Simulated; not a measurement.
**ZnNi3N (Pm-3m) under several functionals**

Plane-wave DFT with scalar-relativistic PAW potentials. The same structure was relaxed (cell and atoms, symmetry kept) in separate runs at each level. Whether it is the stable form of this composition wasn't checked. No spin polarisation.

```tsv
level	cutoff (eV)	k mesh	V (Å³/atom)	a (Å)	B0 (GPa)
PBEsol	420	10×10×10	10.213	3.710	–
r2SCAN	500	10×10×10	10.331	3.724	216
PBE+D3(BJ)	420	10×10×10	10.354	3.727	–
```

Problem. Where does PBE (420 eV, k mesh 10×10×10) fall?

Solution. V (Å³/atom) 10.674, a (Å) 3.765. Its volume is the largest of the set. The usual order of volumes, PBEsol < PBE, holds here (10.213, 10.674 Å³/atom). As a rule PBEsol, built on the gradient expansion of slowly varying densities, lies between LDA and PBE; PBE's stronger gradient term for exchange weakens bonds. Adding D3 to PBE changes the volume by -3.0 %; the term is attractive, so it pulls cells in. In metals the pairwise form ignores screening by the conduction electrons and often pulls in too far. r2SCAN lies 3.2 % under PBE in volume.

Run times: 8 of the runs behind this (inputs of 5 atoms) took 16 to 66 s of wall time each (median 30 s), on one thread of Arm Neoverse V1 (where recorded). Some hosts were shared, so the times are rough. The program was a development build.
